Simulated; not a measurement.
# CdCl2: frozen-core PAW against all-electron methods

```yaml
crystal:
  lattice:
    - [1.89207, 1.07367, 5.80402]
    - [-1.96139, 1.09293, 5.82328]
    - [-0.01797, -2.25389, 5.83034]
  atoms:
    - { symbol: Cd, position: [0.00000, 0.00000, 0.00000] }
    - { symbol: Cl, position: [0.75000, 0.75000, 0.75000] }
    - { symbol: Cl, position: [0.25000, 0.25000, 0.25000] }
```

Atom numbers follow the list: Cd1, Cl2, Cl3.

The cell is COD entry 1011332, as deposited and not checked against the literature; nothing was relaxed. It is an old determination, and later ones may differ. The listed cell was then made from it by scaling, straining or moving an atom.

Methods: DFT, PBEsol, PAW with the program's default frozen-core files, scalar-relativistic; DFT, PBEsol, all-electron LAPW, scalar-relativistic.

For PAW: a Γ-centred 8×8×8 k mesh, Fermi–Dirac smearing of 0.02 eV, cutoff 420 eV, no spin polarisation; the PAW files were made with PBE, and the program remakes their frozen cores for this functional. LAPW targets a basis error of 1 meV/atom. The runs share mesh, smearing and spin set-up. Plane-wave (PAW) pressures include the program's estimate of the Pulay term.

Stress and pressure are positive in compression.

The change that made this cell: equal xy, yz and zx engineering shear strains of -1 %.

PAW results:

```tsv
quantity	PAW
pressure (GPa)	-1.41
stress xx (GPa)	-1.54
stress yy (GPa)	-1.52
stress zz (GPa)	-1.19
stress yz (GPa)	0.17
stress xz (GPa)	0.15
stress xy (GPa)	0.15
force on Cl2, z (eV/Å)	-0.324
band gap (eV)	3.241
```

Problem. What does full-potential LAPW give for the same quantities?

Solution. 
```tsv
quantity	LAPW
pressure (GPa)	-1.40
stress xx (GPa)	-1.53
stress yy (GPa)	-1.51
stress zz (GPa)	-1.18
stress yz (GPa)	0.17
stress xz (GPa)	0.15
stress xy (GPa)	0.15
force on Cl2, z (eV/Å)	-0.322
band gap (eV)	3.244
```

Of two timed runs behind this (inputs of 3 atoms), the shorter took 19 s of wall time and the longer 1.7 min, on one thread of Arm Neoverse V2. Launch command: `dft run input.yaml --threads 1 --pin off --max-ram 4096MiB --backend cpu --events-out ev --progress --plain --runs-dir out`. The hosts were shared with other jobs. The program was a development build.
